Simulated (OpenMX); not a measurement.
# KBr (Pm-3m) in OpenMX: notebook

Runs on KBr. Level: LDA. Tasks: single point, equation of state.

Program: OpenMX 3.8.5. These are calculated values, not measurements. Logs are shortened: lines on timing, memory, paths and dates and some standing lists are left out, and cuts for length are marked.

**1. Starting point**

It takes space group Pm-3m (No. 221, cubic). Conventional cell: a = 4.043 Å, b = 4.043 Å, c = 4.043 Å, α = 90.00°, β = 90.00°, γ = 90.00°. Around Br (site symmetry m-3m) lie 8 K at 3.50 Å. K (site symmetry m-3m) has 8 Br at 3.50 Å as nearest neighbours.

Measurements of this composition are mostly on another form, of space group No. 225.

**2. Single point, LDA, non-collinear spin, ferromagnetic start, spin-orbit coupling, 33.06 Å³/atom**

Contents of KBr.dat:

```
System.CurrrentDirectory             ./
System.Name                          KBr
DATA.PATH                            ./DFT_DATA13
level.of.stdout                      1
level.of.fileout                     0
Species.Number                       2
<Definition.of.Atomic.Species
  Br  Br7.0-s3p2d2           Br_CA13
  K   K10.0-s3p2d1           K_CA13
Definition.of.Atomic.Species>

Atoms.Number                         2
Atoms.SpeciesAndCoordinates.Unit     FRAC
<Atoms.SpeciesAndCoordinates
    1  Br    0.5000000000    0.5000000000    0.5000000000   3.750  3.250     0.00    0.00    0.00    0.00  0  off
    2  K     0.0000000000    0.0000000000    0.0000000000   4.500  4.500     0.00    0.00    0.00    0.00  0  off
Atoms.SpeciesAndCoordinates>

Atoms.UnitVectors.Unit               Ang
<Atoms.UnitVectors
     4.0434990000    0.0000000000    0.0000000000
     0.0000000000    4.0434990000    0.0000000000
     0.0000000000    0.0000000000    4.0434990000
Atoms.UnitVectors>

scf.XcType                           LSDA-CA
scf.SpinPolarization                 nc
scf.SpinOrbit.Coupling               on
scf.ElectronicTemperature            580.226
scf.energycutoff                     300.0
scf.maxIter                          100
scf.EigenvalueSolver                 band
scf.Kgrid                            5 5 5
scf.Mixing.Type                      rmm-diisk
scf.Init.Mixing.Weight               0.05
scf.Min.Mixing.Weight                0.001
scf.Max.Mixing.Weight                0.3
scf.Mixing.History                   25
scf.Mixing.StartPulay                8
scf.criterion                        1.0e-7
MD.Type                              nomd
```

Potentials or basis: OpenMX 2013 LDA set, Br7.0-s3p2d2, K10.0-s3p2d1, fixed grid of 42 × 42 × 42 points.

The run is started by

```bash
$ openmx KBr.dat -nt 1 > KBr.std
```

KBr.out:

```text
Required cutoff energy (Ryd) for 3D-grids = 300.0000
      Used cutoff energy (Ryd) for 3D-grids = 298.1851, 298.1851, 298.1851
  Num. of grids of a-, b-, and c-axes = 42, 42, 42

  Num.Grid1.    42
  Num.Grid2.    42
  Num.Grid3.    42

  Cell_Volume =    446.137292625634 (Bohr^3)
  GridVol     =      0.006021721367 (Bohr^3)
  Cell vectors (bohr) of the grid cell (gtv)
    gtv_a =  0.181931074883,  0.000000000000,  0.000000000000
    gtv_b =  0.000000000000,  0.181931074883,  0.000000000000
    gtv_c =  0.000000000000,  0.000000000000,  0.181931074883
    |gtv_a| =  0.181931074883
    |gtv_b| =  0.181931074883
    |gtv_c| =  0.181931074883

***********************************************************

***********************************************************
                  SCF history at MD= 1
***********************************************************

   SCF=   1  NormRD=  1.000000000000  Uele= -10.206035994546
   SCF=   2  NormRD=  0.691520397298  Uele= -10.203106877299
   SCF=   3  NormRD=  0.612605983945  Uele= -10.197951163010
   SCF=   4  NormRD=  0.409108411839  Uele= -10.185708319255
   SCF=   5  NormRD=  0.291315066706  Uele= -10.182346648257
   SCF=   6  NormRD=  0.213839689905  Uele= -10.182203815351
   SCF=   7  NormRD=  0.158767265711  Uele= -10.182970282548
   SCF=   8  NormRD=  0.067141412842  Uele= -10.183809346605
   SCF=   9  NormRD=  0.013681065772  Uele= -10.186299631248
   SCF=  10  NormRD=  0.006614414871  Uele= -10.185851054226
   SCF=  11  NormRD=  0.001680622383  Uele= -10.185758809633
   SCF=  12  NormRD=  0.000778214659  Uele= -10.185694636245
   SCF=  13  NormRD=  0.000111095039  Uele= -10.185695592818
   SCF=  14  NormRD=  0.000049055895  Uele= -10.185705684718
   SCF=  15  NormRD=  0.000008974232  Uele= -10.185705140681
   SCF=  16  NormRD=  0.000000358925  Uele= -10.185705177322

***********************************************************
        Total energy (Hartree) at MD = 1
***********************************************************

  Uele.        -10.185705177322

  Ukin.         14.497546958798
  UH0.        -607.284294390263
  UH1.           0.006577087329
  Una.         -21.973151722630
  Unl.           6.532745708084
  Uxc0.         -4.103122992864
  Uxc1.         -4.103122979302
  Ucore.       573.512189116533
  Uhub.          0.000000000000
  Ucs.           0.000000000000
  Uzs.           0.000000000000
  Uzo.           0.000000000000
  Uef.           0.000000000000
  UvdW           0.000000000000
  Utot.        -42.914633214315

  Note:
[... 19 lines left out ...]
  (see also PRB 72, 045121(2005) for the energy contributions)

  Chemical potential (Hartree)      -0.195312500000

***********************************************************
           Eigenvalues (Hartree) of SCF KS-eq.
***********************************************************

   Chemical Potential (Hatree) =  -0.19531250000000
   Number of States            =  16.00000000000000
   Eigenvalues

   kloop=0
   k1=  -0.40000 k2=  -0.40000 k3=  -0.40000

    1   -1.31058609325449
    2   -1.31058608657421
    3   -0.72982802927698
    4   -0.72982802023299
    5   -0.71967800457055
    6   -0.71967800117775
[... 20 lines left out ...]
   27    0.06899864348953
   28    0.06899865851565
   [... 38 higher levels ...]

   kloop=1
   k1=  -0.40000 k2=  -0.40000 k3=  -0.20000

    1   -1.31074142859240
    2   -1.31074142187113
    3   -0.73399237182566
    4   -0.73399236216346
    5   -0.71857626945885
    6   -0.71857626357587
[... 20 lines left out ...]
   27    0.07482280410643
   28    0.07482283334942
   [... 38 higher levels ...]

   [... 60 further k-points ...]

   kloop=62
   k1=   0.00000 k2=  -0.00000 k3=   0.00000

    1   -1.31169226947515
    2   -1.31169226264077
    3   -0.74135344196416
    4   -0.74135343151533
    5   -0.71602466071886
    6   -0.71602465753175
[... 20 lines left out ...]
   27    0.08630436118779
   28    0.08630436782512
   [... 38 higher levels ...]

   [... 61 further k-points ...]

   kloop=124
[... 41 lines left out ...]
  pz          1    0.037603613  0.037603599   0.075207212   0.000000014     0.0001  221.6784
   sum over m      0.112810851  0.112810809   0.225621660   0.000000042
   sum over m+mul  3.122869188  3.122869138   6.245738325   0.000000050
  d3z^2-r^2   0    0.009166938  0.009166937   0.018333875   0.000000002     0.0003    0.0000
  dx^2-y^2    0    0.009166937  0.009166935   0.018333872   0.000000002     0.0003    0.0000
  dxy         0    0.025762257  0.025762253   0.051524509   0.000000004     0.0001    0.0000
  dxz         0    0.025762257  0.025762253   0.051524510   0.000000004     0.0000    0.0000
  dyz         0    0.025762257  0.025762253   0.051524510   0.000000004     0.0001    0.0000
   sum over m      0.095620646  0.095620631   0.191241277   0.000000014
   sum over m+mul  0.095620646  0.095620631   0.191241277   0.000000014

***********************************************************
                     Orbital moments
***********************************************************

   Total Orbital Moment (muB)   0.000000004   Angles  (Deg) 179.987860161  97.773883736

          Orbital moment (muB)   theta (Deg)  phi (Deg)
    1   Br   0.00000           179.99027   97.86511
    2    K   0.00000           179.98042   97.63374

  Decomposed Orbital Moments

    1   Br         Orbital Moment(muB)    Angles (Deg)
            multiple
  s           0    0.000000000           90.0000    0.0000
   sum over m      0.000000000           90.0000    0.0000
  s           1    0.000000000           90.0000    0.0000
   sum over m      0.000000000           90.0000    0.0000
  s           2    0.000000000           90.0000    0.0000
   sum over m      0.000000000           90.0000    0.0000
  px          0    0.000000001          179.9805   90.0000
  py          0    0.000000001          179.9973  180.0000
  pz          0    0.000000000           90.0000   97.8864
   sum over m      0.000000002          179.9803   97.8863
  px          1    0.000000000          179.9848   90.0000
  py          1    0.000000000          179.9979    0.0000
  pz          1    0.000000000           90.0000   97.9594
   sum over m      0.000000000          179.9846   97.9594
  d3z^2-r^2   0    0.000000000           90.0001  -82.0851
  dx^2-y^2    0    0.000000000          179.9542  -82.0964
  dxy         0    0.000000000          179.9212  -82.0643
  dxz         0    0.000000000           65.4868  -86.5725
  dyz         0    0.000000000           44.6690  -72.0758
   sum over m      0.000000000          179.7373  -82.0808
  d3z^2-r^2   1    0.000000000           90.0000   97.9202
  dx^2-y^2    1    0.000000000          179.9097   97.9139
  dxy         1    0.000000000          179.5450  -82.0764
  dxz         1    0.000000000          173.4283   80.0369
  dyz         1    0.000000000          171.8015  263.7110
   sum over m      0.000000000          179.9104  -82.0574

    2    K         Orbital Moment(muB)    Angles (Deg)
            multiple
  s           0    0.000000000           90.0000    0.0000
   sum over m      0.000000000           90.0000    0.0000
  s           1    0.000000000           90.0000    0.0000
   sum over m      0.000000000           90.0000    0.0000
  s           2    0.000000000           90.0000    0.0000
   sum over m      0.000000000           90.0000    0.0000
  px          0    0.000000000          179.4200  270.0000
  py          0    0.000000000          179.9190    0.0001
  pz          0    0.000000000           90.0000  -82.0505
   sum over m      0.000000000          179.4144  -82.0499
  px          1    0.000000000          179.9651   90.0000
  py          1    0.000000000          179.9953  180.0000
  pz          1    0.000000000           90.0000   97.7390
   sum over m      0.000000001          179.9648   97.7406
  d3z^2-r^2   0    0.000000000           90.0000  -82.0622
  dx^2-y^2    0    0.000000000          179.9854  -82.0560
  dxy         0    0.000000000          179.7110   97.9226
  dxz         0    0.000000000          179.7468  235.4403
  dyz         0    0.000000000          178.9674   88.3861
   sum over m      0.000000000          179.8195   97.9184

***********************************************************
       xyz-coordinates (Ang) and forces (Hartree/Bohr)
***********************************************************

<coordinates.forces
  2
    1    Br     2.02175   2.02175   2.02175  -0.000000000014 -0.000000000000 -0.000000000000
    2     K     0.00000   0.00000   0.00000   0.000000000013  0.000000000000  0.000000000000
coordinates.forces>

***********************************************************
       Fractional coordinates of the final structure
***********************************************************

     1     Br     0.50000000000000   0.50000000000000   0.50000000000000
     2      K     0.00000000000000   0.00000000000000   0.00000000000000
```

It took 2.9 min on 1 thread of Arm Neoverse V1, shared host; peak memory 1.2 GiB.

What came out:

- Free energy: -1167.7667 eV
- Band gap on the k mesh: 3.53 eV, indirect (least direct gap 3.62 eV)
- Net moment: 0.00 μB per cell
- Mulliken charges: Br -0.31; K +0.31 e

Caveat: Mulliken charges move with the basis; total energies with and without spin-orbit coupling shouldn't be compared in this program; an odd mesh through Γ misses points on the zone boundary, where band edges often lie; the basis of atomic orbitals isn't converged, which shifts pressures, moduli and gaps.

**3. Single point, LDA, non-collinear spin, ferromagnetic start, spin-orbit coupling, 32.39 Å³/atom (volume scaled by 0.98)**

Changes to KBr.dat since step 2:

```diff
@@ -20,5 +20,5 @@
 <Atoms.UnitVectors
-     4.0434990000    0.0000000000    0.0000000000
-     0.0000000000    4.0434990000    0.0000000000
-     0.0000000000    0.0000000000    4.0434990000
+     4.0163606051    0.0000000000    0.0000000000
+     0.0000000000    4.0163606051    0.0000000000
+     0.0000000000    0.0000000000    4.0163606051
 Atoms.UnitVectors>
@@ -29,3 +29,2 @@
 scf.ElectronicTemperature            580.226
-scf.energycutoff                     300.0
 scf.maxIter                          100
@@ -41 +40,3 @@
 MD.Type                              nomd
+scf.Ngrid                            42 42 42
+scf.energycutoff                     300.0
```

Potentials or basis: OpenMX 2013 LDA set, Br7.0-s3p2d2, K10.0-s3p2d1, fixed grid of 42 × 42 × 42 points.

The run is started by

```bash
$ openmx KBr.dat -nt 1 > KBr.std
```

Run time: 3 min. Hardware: 1 thread of Arm Neoverse V1, shared host; peak memory 1.3 GiB.

The run converged. Its results:

```
Free energy            : -1167.7880 eV
Band gap on the k mesh : 3.61 eV, indirect (least direct gap 3.70 eV)
Net moment             : 0.00 μB per cell
Mulliken charges       : Br -0.31; K +0.31 e
```

Caveat: Mulliken charges move with the basis; total energies with and without spin-orbit coupling shouldn't be compared in this program; an odd mesh through Γ misses points on the zone boundary, where band edges often lie; the basis of atomic orbitals isn't converged, which shifts pressures, moduli and gaps.

**4. Single point, LDA, non-collinear spin, ferromagnetic start, spin-orbit coupling, 33.72 Å³/atom (volume scaled by 1.02)**

Changes to KBr.dat since step 3:

```diff
@@ -20,5 +20,5 @@
 <Atoms.UnitVectors
-     4.0163606051    0.0000000000    0.0000000000
-     0.0000000000    4.0163606051    0.0000000000
-     0.0000000000    0.0000000000    4.0163606051
+     4.0702779195    0.0000000000    0.0000000000
+     0.0000000000    4.0702779195    0.0000000000
+     0.0000000000    0.0000000000    4.0702779195
 Atoms.UnitVectors>
```

The run is started by

```bash
$ openmx KBr.dat -nt 1 > KBr.std
```

Run time: 2.9 min. Hardware: 1 thread of Arm Neoverse V1, shared host; peak memory 1.2 GiB.

It converged, with:

| Property | Result |
| --- | --- |
| Free energy | -1167.7438 eV |
| Band gap on the k mesh | 3.46 eV, indirect (least direct gap 3.55 eV) |
| Net moment | 0.00 μB per cell |
| Mulliken charges | Br -0.32; K +0.32 e |

Caveat: Mulliken charges move with the basis; total energies with and without spin-orbit coupling shouldn't be compared in this program; an odd mesh through Γ misses points on the zone boundary, where band edges often lie; the basis of atomic orbitals isn't converged, which shifts pressures, moduli and gaps.

**5. Single point, LDA, non-collinear spin, ferromagnetic start, spin-orbit coupling, 31.73 Å³/atom (volume scaled by 0.96)**

Changes to KBr.dat since step 4:

```diff
@@ -20,5 +20,5 @@
 <Atoms.UnitVectors
-     4.0702779195    0.0000000000    0.0000000000
-     0.0000000000    4.0702779195    0.0000000000
-     0.0000000000    0.0000000000    4.0702779195
+     3.9888504225    0.0000000000    0.0000000000
+     0.0000000000    3.9888504225    0.0000000000
+     0.0000000000    0.0000000000    3.9888504225
 Atoms.UnitVectors>
```

The run is started by

```bash
$ openmx KBr.dat -nt 1 > KBr.std
```

Run time: 3.1 min. Hardware: 1 thread of Arm Neoverse V1, shared host; peak memory 1.3 GiB.

It converged, with:

| Item | Value |
| --- | --- |
| Free energy | -1167.8074 eV |
| Band gap on the k mesh | 3.68 eV, indirect (least direct gap 3.78 eV) |
| Net moment | 0.00 μB per cell |
| Mulliken charges | Br -0.31; K +0.31 e |

Caveat: Mulliken charges move with the basis; total energies with and without spin-orbit coupling shouldn't be compared in this program; an odd mesh through Γ misses points on the zone boundary, where band edges often lie; the basis of atomic orbitals isn't converged, which shifts pressures, moduli and gaps.

**6. Single point, LDA, non-collinear spin, ferromagnetic start, spin-orbit coupling, 34.38 Å³/atom (volume scaled by 1.04)**

Changes to KBr.dat since step 5:

```diff
@@ -20,5 +20,5 @@
 <Atoms.UnitVectors
-     3.9888504225    0.0000000000    0.0000000000
-     0.0000000000    3.9888504225    0.0000000000
-     0.0000000000    0.0000000000    3.9888504225
+     4.0967090362    0.0000000000    0.0000000000
+     0.0000000000    4.0967090362    0.0000000000
+     0.0000000000    0.0000000000    4.0967090362
 Atoms.UnitVectors>
```

Potentials or basis: OpenMX 2013 LDA set, Br7.0-s3p2d2, K10.0-s3p2d1, fixed grid of 42 × 42 × 42 points.

The run is started by

```bash
$ openmx KBr.dat -nt 1 > KBr.std
```

Wall time 2.8 min (1 thread of Arm Neoverse V1, shared host); peak memory 1.3 GiB.

Results (log left out):

```yaml
Free_energy: -1167.7195 eV
Band_gap_on_the_k_mesh: 3.40 eV, indirect (least direct gap 3.48 eV)
Net_moment: 0.00 μB per cell
Mulliken_charges: Br -0.32; K +0.32 e
```

Caveat: Mulliken charges move with the basis; total energies with and without spin-orbit coupling shouldn't be compared in this program; an odd mesh through Γ misses points on the zone boundary, where band edges often lie; the basis of atomic orbitals isn't converged, which shifts pressures, moduli and gaps.

**7. Single point, LDA, non-collinear spin, ferromagnetic start, spin-orbit coupling, 31.07 Å³/atom (volume scaled by 0.94)**

Changes to KBr.dat since step 6:

```diff
@@ -20,5 +20,5 @@
 <Atoms.UnitVectors
-     4.0967090362    0.0000000000    0.0000000000
-     0.0000000000    4.0967090362    0.0000000000
-     0.0000000000    0.0000000000    4.0967090362
+     3.9609554510    0.0000000000    0.0000000000
+     0.0000000000    3.9609554510    0.0000000000
+     0.0000000000    0.0000000000    3.9609554510
 Atoms.UnitVectors>
```

The run is started by

```bash
$ openmx KBr.dat -nt 1 > KBr.std
```

Run time: 3.2 min. Hardware: 1 thread of Arm Neoverse V1, shared host; peak memory 1.4 GiB.

The run converged. Its results:

```
Free energy            : -1167.8245 eV
Band gap on the k mesh : 3.76 eV, indirect (least direct gap 3.86 eV)
Net moment             : 0.00 μB per cell
Mulliken charges       : Br -0.31; K +0.31 e
```

Caveat: Mulliken charges move with the basis; total energies with and without spin-orbit coupling shouldn't be compared in this program; an odd mesh through Γ misses points on the zone boundary, where band edges often lie; the basis of atomic orbitals isn't converged, which shifts pressures, moduli and gaps.

**8. Single point, LDA, non-collinear spin, ferromagnetic start, spin-orbit coupling, 35.04 Å³/atom (volume scaled by 1.06)**

Changes to KBr.dat since step 7:

```diff
@@ -20,5 +20,5 @@
 <Atoms.UnitVectors
-     3.9609554510    0.0000000000    0.0000000000
-     0.0000000000    3.9609554510    0.0000000000
-     0.0000000000    0.0000000000    3.9609554510
+     4.1228034279    0.0000000000    0.0000000000
+     0.0000000000    4.1228034279    0.0000000000
+     0.0000000000    0.0000000000    4.1228034279
 Atoms.UnitVectors>
```

The run is started by

```bash
$ openmx KBr.dat -nt 1 > KBr.std
```

It took 2.7 min on 1 thread of Arm Neoverse V1, shared host; peak memory 1.1 GiB.

The run converged. Its results:

- Free energy: -1167.6938 eV
- Band gap on the k mesh: 3.34 eV, indirect (least direct gap 3.42 eV)
- Net moment: 0.00 μB per cell
- Mulliken charges: Br -0.32; K +0.32 e

Caveat: Mulliken charges move with the basis; total energies with and without spin-orbit coupling shouldn't be compared in this program; an odd mesh through Γ misses points on the zone boundary, where band edges often lie; the basis of atomic orbitals isn't converged, which shifts pressures, moduli and gaps.

**9. Equation of state, LDA, non-collinear spin, ferromagnetic start, spin-orbit coupling**

Potentials or basis: OpenMX 2013 LDA set, Br7.0-s3p2d2, K10.0-s3p2d1, fixed grid of 42 × 42 × 42 points.

No new run: the results of the series are fitted here.

Results (log left out):

- Equilibrium volume: 28.00 Å³/atom (rough: see the caveat)
- Bulk modulus: 24 GPa (rough)

Energy against volume, from the lowest point:
| volume (Å³/atom) | energy (meV/atom) |
| --- | --- |
| 31.072 | 0.00 |
| 31.733 | 8.56 |
| 32.394 | 18.26 |
| 33.055 | 28.93 |
| 33.716 | 40.36 |
| 34.378 | 52.53 |
| 35.039 | 65.38 |

Caveat: the minimum lies near or beyond the end of the volumes run; total energies with and without spin-orbit coupling shouldn't be compared in this program; volumes in these bases differ from converged ones by about 1 %, for some elements by several; the basis of atomic orbitals isn't converged, which shifts pressures, moduli and gaps.
